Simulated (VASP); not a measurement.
# LiO (P6_3/mmc) in VASP: settings compared

The runs below take LiO through relaxation of cell and atoms, with PBEsol, LDA.

Program: VASP 6.6.1. These are calculated values, not measurements. Logs are shortened: lines on timing, memory, paths and dates and some standing lists are left out, and cuts for length are marked.

### Step 1. The structure

It takes space group P6_3/mmc (No. 194, hexagonal). Conventional cell: a = 3.103 Å, b = 3.103 Å, c = 7.570 Å, α = 90.00°, β = 90.00°, γ = 120.00°. Li (site symmetry -3m) has 6 O at 2.12 Å as nearest neighbours. Around Li (site symmetry -6m2) lie 6 O at 1.95 Å. O (site symmetry 3m) is surrounded by 1 O at 1.54 Å.

The cell comes from a database or a generator and needn't be the stable form of this composition.

### Step 2. Relaxation of cell and atoms, PBEsol

Contents of INCAR:

```
PREC     = Accurate       # precision mode
ENCUT    = 600            # plane-wave cutoff, eV
EDIFF    = 1E-7           # SCF threshold, eV
ISMEAR   = 0              # smearing method
SIGMA    = 0.02           # smearing width, eV
LREAL    = F              # projectors in reciprocal space
LASPH    = T              # aspherical terms in the spheres
NELM     = 100            # most SCF steps
ALGO     = Fast           # electronic algorithm
ISIF     = 3              # what is computed and relaxed
LWAVE    = F              # write WAVECAR
LCHARG   = F              # write CHGCAR
GGA      = PS             # functional
IBRION   = 2              # ionic algorithm
NSW      = 90             # ionic steps
EDIFFG   = -0.005         # ionic threshold
```

Contents of KPOINTS:

```
Automatic mesh
0
Gamma
  12 12 4
```

Contents of POSCAR:

```
LiO
1.0
    3.1026343300      0.0000000000      0.0000000000
   -1.5513171600      2.6869601500      0.0000000000
    0.0000000000      0.0000000000      7.5699294600
Li O
4 4
Direct
    0.0000000000      0.0000000000      0.0000000000
    0.0000000000      0.0000000000      0.5000000000
    0.3333333300      0.6666666700      0.2500000000
    0.6666666700      0.3333333300      0.7500000000
    0.3333333300      0.6666666700      0.6485688700
    0.6666666700      0.3333333300      0.1485688700
    0.6666666700      0.3333333300      0.3514311300
    0.3333333300      0.6666666700      0.8514311300
```

Potentials or basis: VASP PAW PBE potentials, release 64 (Li_sv, O).

On the command line:

```bash
$ cat potpaw_PBE.64/Li_sv/POTCAR potpaw_PBE.64/O/POTCAR > POTCAR
$ mpirun -np 1 vasp_std > vasp.out
```

OUTCAR:

```text
PREC = Accurate
   ENCUT = 600
   EDIFF = 1E-7
   ISMEAR = 0
   LREAL = F
   LASPH = T
   NELM = 100
   ISIF = 3
   GGA = PS
   IBRION = 2
   NSW = 90
   EDIFFG = -0.005

 ion  position               nearest neighbor table
   1  0.000  0.000  0.000-   6 2.12   8 2.12   8 2.12   6 2.12   6 2.12   8 2.12
   2  0.000  0.000  0.500-   5 2.12   7 2.12   5 2.12   7 2.12   7 2.12   5 2.12
   3  0.333  0.667  0.250-   6 1.95   7 1.95   6 1.95   7 1.95   6 1.95   7 1.95
   4  0.667  0.333  0.750-   5 1.95   8 1.95   5 1.95   8 1.95   5 1.95   8 1.95
   5  0.333  0.667  0.649-   8 1.54   4 1.95   4 1.95   4 1.95   2 2.12   2 2.12   2 2.12
   6  0.667  0.333  0.149-   7 1.54   3 1.95   3 1.95   3 1.95   1 2.12   1 2.12   1 2.12
   7  0.667  0.333  0.351-   6 1.54   3 1.95   3 1.95   3 1.95   2 2.12   2 2.12   2 2.12
   8  0.333  0.667  0.851-   5 1.54   4 1.95   4 1.95   4 1.95   1 2.12   1 2.12   1 2.12

  LATTYP: Found a hexagonal cell.
 ALAT       =     3.1026343300
 C/A-ratio  =     2.4398393929

  Lattice vectors:

 A1 = (   3.1026343300,   0.0000000000,   0.0000000000)
 A2 = (  -1.5513171600,   2.6869601500,   0.0000000000)
 A3 = (   0.0000000000,   0.0000000000,   7.5699294600)

Analysis of symmetry for initial positions (statically):
=====================================================================
 Subroutine PRICEL returns:
 Original cell was already a primitive cell.

 Routine SETGRP: Setting up the symmetry group for a
 hexagonal supercell.

 Subroutine GETGRP returns: Found 24 space group operations
 (whereof 12 operations were pure point group operations)
 out of a pool of 24 trial point group operations.

The static configuration has the point symmetry D_3d.
 The point group associated with its full space group is D_6h.

Analysis of symmetry for dynamics (positions and initial velocities):
=====================================================================
 Subroutine PRICEL returns:
 Original cell was already a primitive cell.

 Routine SETGRP: Setting up the symmetry group for a
 hexagonal supercell.

 Subroutine GETGRP returns: Found 24 space group operations
 (whereof 12 operations were pure point group operations)
 out of a pool of 24 trial point group operations.

The dynamic configuration has the point symmetry D_3d.
 The point group associated with its full space group is D_6h.

 Subroutine INISYM returns: Found 24 space group operations
 (whereof 12 operations are pure point group operations),
 and found     1 'primitive' translations

----------------------------------------------------------------------------------------

                                     Primitive cell

  volume of cell :      63.1079

  direct lattice vectors                    reciprocal lattice vectors
     3.102634330  0.000000000  0.000000000     0.322306754  0.186083891  0.000000000
    -1.551317160  2.686960150  0.000000000     0.000000000  0.372167782  0.000000000
     0.000000000  0.000000000  7.569929460     0.000000000  0.000000000  0.132101627

  length of vectors
     3.102634330  3.102634329  7.569929460     0.372167782  0.372167782  0.132101627

  position of ions in fractional coordinates (direct lattice)
     0.000000000  0.000000000  0.000000000
     0.000000000  0.000000000  0.500000000
     0.333333330  0.666666670  0.250000000
     0.666666670  0.333333330  0.750000000
     0.333333330  0.666666670  0.648568870
     0.666666670  0.333333330  0.148568870
     0.666666670  0.333333330  0.351431130
     0.333333330  0.666666670  0.851431130

  ion indices of the primitive-cell ions
   primitive index   ion index
                 1           1
                 2           2
                 3           3
                 4           4
                 5           5
                 6           6
                 7           7
                 8           8

----------------------------------------------------------------------------------------

 KPOINTS: Automatic mesh

Automatic generation of k-mesh.
 Grid dimensions read from file:
 generate k-points for:   12   12    4

 Generating k-lattice:

  Cartesian coordinates                     Fractional coordinates (reciprocal lattice)
     0.026858896  0.015506991  0.000000000     0.083333333  0.000000000  0.000000000
     0.000000000  0.031013982  0.000000000     0.000000000  0.083333333  0.000000000
     0.000000000  0.000000000  0.033025407     0.000000000  0.000000000  0.250000000

  Length of vectors
     0.031013982  0.031013982  0.033025407

  Shift w.r.t. Gamma in fractional coordinates (k-lattice)
     0.000000000  0.000000000  0.000000000

 Subroutine IBZKPT returns following result:
 ===========================================

 Found     57 irreducible k-points:

 Following reciprocal coordinates:
            Coordinates               Weight
  0.000000  0.000000  0.000000      1.000000
  0.083333  0.000000  0.000000      6.000000
  0.166667  0.000000  0.000000      6.000000
  0.250000 -0.000000  0.000000      6.000000
  0.333333  0.000000  0.000000      6.000000
  0.416667  0.000000  0.000000      6.000000
[... 16 lines left out ...]
  0.250000 -0.000000  0.250000     12.000000
  0.333333  0.000000  0.250000     12.000000
 [... further k-points ...]
   k-points           NKPTS =     57   k-points in BZ     NKDIM =     57   number of bands    NBANDS=     23
   number of dos      NEDOS =    301   number of ions     NIONS =      8
   total plane-waves  NPLWV =  47040
   dimension x,y,z NGX =    28 NGY =   28 NGZ =   60
   dimension x,y,z NGXF=    56 NGYF=   56 NGZF=  120
   ions per type =               4   4
   NGX,Y,Z   is equivalent  to a cutoff of  15.00, 15.00, 13.18 a.u.
   NGXF,Y,Z  is equivalent  to a cutoff of  30.01, 30.01, 26.35 a.u.
 SYSTEM =  unknown system
   PREC   = accura    normal or accurate (medium, high low for compatibility)
   ISTART =      0    job   : 0-new  1-cont  2-samecut
   ICHARG =      2    charge: 1-file 2-atom 10-const
   ISPIN  =      1    spin polarized calculation?
   LNONCOLLINEAR =      F non collinear calculations
   LSORBIT =      F    spin-orbit coupling
   LASPH  =      T    aspherical Exc in radial PAW
   ENCUT  =  600.0 eV  44.10 Ry    6.64 a.u.   6.20  6.20 15.12*2*pi/ulx,y,z
   NELM   =    100;   NELMIN=  2; NELMDL= -5     # of ELM steps
   EDIFF  = 0.1E-06   stopping-criterion for ELM
   LREAL  =      F    real-space projection
   EDIFFG = -.5E-02   stopping-criterion for IOM
   NSW    =     90    number of steps for IOM
   IBRION =      2    ionic relax: 0-MD 1-quasi-New 2-CG
   NFREE  =      1    steps in history (QN), initial steepest desc. (CG)
   ISIF   =      3    stress and relaxation
   ISYM   =      2    0-nonsym 1-usesym 2-fastsym
   POTIM  = 0.5000    time-step for ionic-motion
   TEBEG  =    0.0;   TEEND  =   0.0 temperature during run
   PSTRESS=    0.0 pullay stress
   NELECT =      36.0000    total number of electrons
   NUPDOWN=      -1.0000    fix difference up-down
   EMIN   =  10.00;   EMAX   =-10.00  energy-range for DOS
   EFERMI =   0.00;   METHOD = LEGACY
   ISMEAR =     0;   SIGMA  =   0.02  broadening in eV -4-tet -1-fermi 0-gaus
   EFERMI_NEDOS =   21; number of points for ismear=-14 and -15
   IALGO  =     68    algorithm
   IMIX   =      4    mixing-type and parameters
     AMIX     =   0.40;   BMIX     =  1.00
     AMIX_MAG =   1.60;   BMIX_MAG =  1.00
  volume/ion in A,a.u.               =       7.89        53.23
  Fermi-wavevector in a.u.,A,eV,Ry     =   1.357733  2.565744 25.081517  1.843440
  Thomas-Fermi vector in A             =   2.484627
   LORBIT       =      0    0 simple, 1 ext, 2 COOP (PROOUT), +10 PAW based schemes
   GGA     = PS    functional components
   LHFCALC =     F    Hartree Fock is set to
   AEXX    =    0.0000 exact exchange contribution
   IVDW    =     0    specifies the selected vdW correction
   LEPSILON=     F    determine dielectric tensor
   LRPA    =     F    only Hartree local field effects (RPA)
 conjugate gradient relaxation of ions
 non-spin polarized calculation
 RMM-DIIS sequential band-by-band and
 Gauss-broadening in eV      SIGMA  =   0.02
  energy-cutoff  :      600.00
  volume of cell :       63.11
 maximum number of plane-waves:      2130
 NGX is ok and might be reduce to    28
   NGX = 13   NGY = 13   NGZ = 31

--------------------------------------- Ionic step        1  -------------------------------------------

 number of electron      36.0000012 magnetization

 Free energy of the ion-electron system (eV)
  ---------------------------------------------------
  ext. energy  EPLUGINS =         0.00000000
  ---------------------------------------------------
  free energy    TOTEN  =       -40.33770865 eV

  energy without entropy =      -40.33770865  energy(sigma->0) =      -40.33770865

------------------------ aborting loop because EDIFF is reached ----------------------------------------

  FORCE on cell =-STRESS in cart. coord.  units (eV):
  Direction    XX          YY          ZZ          XY          YZ          ZX
  --------------------------------------------------------------------------------------
  -------------------------------------------------------------------------------------
  Total        0.5810198      0.5810198     -0.3744581      0.0000000      0.0000000      0.0000000
  in kB       14.7508768     14.7508768     -9.5067074      0.0000000      0.0000000      0.0000000
  external PRESSURE =       6.6650154 kB  Pullay stress =       0.0000000 kB
[... 321 lines left out ...]
  energy  without entropy=      -40.3419754723  energy(sigma->0) =      -40.34197547

--------------------------------------- Ionic step        9  -------------------------------------------

 number of electron      36.0000017 magnetization

 Free energy of the ion-electron system (eV)
  ---------------------------------------------------
  ext. energy  EPLUGINS =         0.00000000
  ---------------------------------------------------
  free energy    TOTEN  =       -40.34197723 eV

  energy without entropy =      -40.34197723  energy(sigma->0) =      -40.34197723

 E-fermi :   2.9329     XC(G=0): -10.4520

 val. band max:        2.6788931422   @ k =   0.0833   0.0000   0.0000
 cond. band min:       4.8011299934   @ k =   0.0000   0.0000   0.0000
 fundamental gap:      2.1222368512
 Fermi energy:         2.9328564163

 k-point     1 :       0.0000    0.0000    0.0000
  band No.  band energies     occupation
      1     -40.6538      2.00000
      2     -40.6396      2.00000
      3     -40.3617      2.00000
      4     -40.3486      2.00000
      5     -18.1675      2.00000
      6     -17.9664      2.00000
[... 613 lines left out ...]
     22      10.8470      0.00000
     23      12.6630      0.00000

 [... further k-points ...]

------------------------ aborting loop because EDIFF is reached ----------------------------------------

  FORCE on cell =-STRESS in cart. coord.  units (eV):
  Direction    XX          YY          ZZ          XY          YZ          ZX
  --------------------------------------------------------------------------------------
  -------------------------------------------------------------------------------------
  Total       -0.0081241     -0.0081241     -0.0023235     -0.0000000     -0.0000000      0.0000000
  in kB       -0.2041100     -0.2041100     -0.0583743     -0.0000000     -0.0000000      0.0000000
  external PRESSURE =      -0.1555314 kB  Pullay stress =       0.0000000 kB
[... 23 lines left out ...]
  FREE ENERGIE OF THE ION-ELECTRON SYSTEM (eV)
  ---------------------------------------------------
  free  energy   TOTEN  =       -40.3419772320 eV

  energy  without entropy=      -40.3419772320  energy(sigma->0) =      -40.34197723

 reached required accuracy - stopping structural energy minimisation
```

Wall time 7.9 min (1 thread of AMD EPYC 9R45 (Zen 5), shared host); peak memory 0.22 GiB.

Results:

```
Free energy                            : -40.3420 eV
Relaxed volume                         : 7.97 Å³/atom
Relaxed cell                           : a = 3.123 Å, b = 3.123 Å, c = 7.552 Å, α = 90.00°, β = 90.00°, γ = 120.00°
Space group after relaxing (to 0.05 Å) : P6_3/mmc (No. 194)
Energy gained by relaxing              : 0.5 meV/atom
Ionic steps                            : 9
Pressure after relaxing                : 0.0 GPa
Band gap on the k mesh                 : 2.12 eV, indirect (least direct gap 2.13 eV)
```

The path:
```csv
step,energy change (eV),largest force (eV/Å),pressure (GPa),volume (Å³)
1,0.0000,0.0995,0.67,63.11
2,-0.0023,0.1610,0.82,63.41
3,-0.0026,0.0940,0.76,63.33
4,-0.0042,0.0051,-0.04,63.80
5,-0.0042,0.0031,-0.05,63.81
6,-0.0043,0.0061,-0.03,63.80
7,-0.0043,0.0103,0.00,63.78
8,-0.0043,0.0056,-0.03,63.77
9,-0.0043,0.0006,-0.02,63.77
```

Final structure:
```
Li O
1.0
     3.12264    0.00000    0.00000
    -1.56132    2.70429    0.00000
     0.00000    0.00000    7.55178
Li O
4 4
Direct
  0.00000 0.00000 0.00000
  0.00000 0.00000 0.50000
  0.33333 0.66667 0.25000
  0.66667 0.33333 0.75000
  0.33333 0.66667 0.64867
  0.66667 0.33333 0.14867
  0.66667 0.33333 0.35133
  0.33333 0.66667 0.85133
```

Caveat: the cutoff is under 1.25 times the usual one of these potentials, so pressure, stress and relaxed cells hold a basis-set (Pulay) error; the PAW data sets were made with another functional, which shifts forces and pressure a little.

### Step 3. Relaxation of cell and atoms, LDA

Changes to INCAR since step 2:

```diff
@@ -12,3 +12,3 @@
 LCHARG   = F              # write CHGCAR
-GGA      = PS             # functional
+GGA      = CA             # functional
 IBRION   = 2              # ionic algorithm
```

KPOINTS is that of step 2.

POSCAR is that of step 2.

Potentials or basis: VASP PAW LDA potentials, release 64 (Li_sv, O).

On the command line:

```bash
$ cat potpaw_LDA.64/Li_sv/POTCAR potpaw_LDA.64/O/POTCAR > POTCAR
$ mpirun -np 1 vasp_std > vasp.out
```

Run time: 12 min. Hardware: 1 thread of AMD EPYC 9R45 (Zen 5), shared host; peak memory 0.19 GiB.

Results (log left out):

| Quantity | Value |
| --- | --- |
| Free energy | -43.1165 eV |
| Relaxed volume | 7.48 Å³/atom |
| Relaxed cell | a = 3.055 Å, b = 3.055 Å, c = 7.399 Å, α = 90.00°, β = 90.00°, γ = 120.00° |
| Space group after relaxing (to 0.05 Å) | P6_3/mmc (No. 194) |
| Energy gained by relaxing | 6.5 meV/atom |
| Ionic steps | 11 |
| Pressure after relaxing | 0.0 GPa |
| Largest force after relaxing | 0.005 eV/Å |
| Band gap on the k mesh | 2.20 eV, indirect (least direct gap 2.21 eV) |

Forces in eV/Å, atoms in the order of the input:
```
Li   0.000  0.000  0.000
Li   0.000  0.000  0.000
Li   0.000  0.000  0.000
Li   0.000  0.000  0.000
O    0.000  0.000 -0.005
O    0.000  0.000 -0.005
O    0.000  0.000  0.005
O    0.000  0.000  0.005
```

The path:
```csv
step,energy change (eV),largest force (eV/Å),pressure (GPa),volume (Å³)
1,0.0000,0.3061,-4.91,63.11
2,-0.0173,0.8319,0.21,60.92
3,-0.0292,0.3568,-1.91,61.75
4,-0.0500,0.0944,-0.35,60.19
5,-0.0508,0.0275,0.10,59.79
6,-0.0508,0.0343,0.05,59.83
7,-0.0514,0.0035,-0.06,59.85
8,-0.0516,0.0291,-0.19,59.88
9,-0.0516,0.0647,0.12,59.80
10,-0.0517,0.0108,-0.07,59.85
11,-0.0518,0.0048,-0.01,59.81
```

Final structure:
```yaml
crystal:
  lattice:
    - [3.05503, 0.00000, 0.00000]
    - [-1.52751, 2.64573, 0.00000]
    - [0.00000, 0.00000, 7.39917]
  atoms:
    - { symbol: Li, position: [0.00000, 0.00000, 0.00000] }
    - { symbol: Li, position: [0.00000, 0.00000, 0.50000] }
    - { symbol: Li, position: [0.33333, 0.66667, 0.25000] }
    - { symbol: Li, position: [0.66667, 0.33333, 0.75000] }
    - { symbol: O, position: [0.33333, 0.66667, 0.64759] }
    - { symbol: O, position: [0.66667, 0.33333, 0.14759] }
    - { symbol: O, position: [0.66667, 0.33333, 0.35241] }
    - { symbol: O, position: [0.33333, 0.66667, 0.85241] }
```

Levels at points of the mesh, in eV from the valence-band top:
```tsv
k point	band 16	band 17	band 18	band 19	band 20	band 21
(0.00, 0.00, 0.00)	-0.32	-0.01	-0.01	2.20	4.40	6.20
(0.50, 0.00, 0.00)	-2.43	-1.15	-0.15	3.03	4.02	7.85
(0.00, 0.00, 0.50)	-0.16	-0.16	-0.16	3.38	3.38	6.79
(0.50, 0.00, 0.50)	-2.15	-0.62	-0.62	3.29	3.29	8.44
```

Caveat: the cutoff is under 1.25 times the usual one of these potentials, so pressure, stress and relaxed cells hold a basis-set (Pulay) error. A k mesh can miss the band edges.
